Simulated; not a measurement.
# TiNb under changes of volume

One of the cells (17.673 Å³/atom); the others are scaled copies at fixed shape and fractional positions:

```
Nb Ti
1.0
     1.64100   -2.31805    0.00000
     1.64100    2.31805    0.00000
     0.00000    0.00000    4.64595
Nb Ti
1 1
Direct
  0.00000 0.00000 0.00000
  0.50000 0.50000 0.50000
```

The cell comes from a database or a generator and needn't be the stable form of this composition.

- Program: an electronic-structure code
- Functional: PBEsol
- Potentials or basis: built-in PAW
- Cutoff: 420 eV (not typed: the program's choice for these potentials)
- k mesh: 10 × 10 × 6
- Occupations: fermi-dirac, width 0.05 eV
- Spin: no spin polarisation

| volume (Å³/atom) | energy over the lowest point (meV/atom) | pressure (GPa) |
| --- | --- | --- |
| 16.612 | 2.34 | 2.8 |
| 16.966 | 0.00 | -0.4 |
| 17.319 | 4.24 | -3.2 |
| 17.673 | 14.49 | -5.8 |
| 18.026 | 30.24 | -8.2 |
| 18.380 | ? | ? |
| 18.733 | 76.30 | -12.4 |

Q: What does the run at 18.380 Å³/atom give?

A: Energy over the lowest point 50.98 meV/atom; pressure -10.4 GPa.

Worked out: A Birch-Murnaghan fit of order 3 (a polynomial in V^(-2/3)) to the other rows has its minimum at 16.91 Å³/atom with B0 = V·E''(V) = 145 GPa and B' = 3.4 at fixed shape and positions, which overstates the stiffness. It gives 51.01 meV/atom at 18.380 Å³/atom, against the run's 50.98, and -dE/dV = -10.5 GPa, against -10.4.

Energies are extrapolated to zero smearing.

Caveats: the PAW data sets come from PBE, with cores solved anew for the run's functional, which leaves a small shift of forces and pressure.

Timing: 7 timed runs behind this (PBEsol single point; inputs of 2 atoms) took 3 to 4.7 s of wall time each (median 3.9 s), on one thread of Intel Xeon at 2.3 GHz. Launch command: `dft run input.yaml --threads 1 --pin off --max-ram 3584MiB --backend cpu --events-out ev --progress --plain --runs-dir out`. The hosts were shared, and the program was a development build.
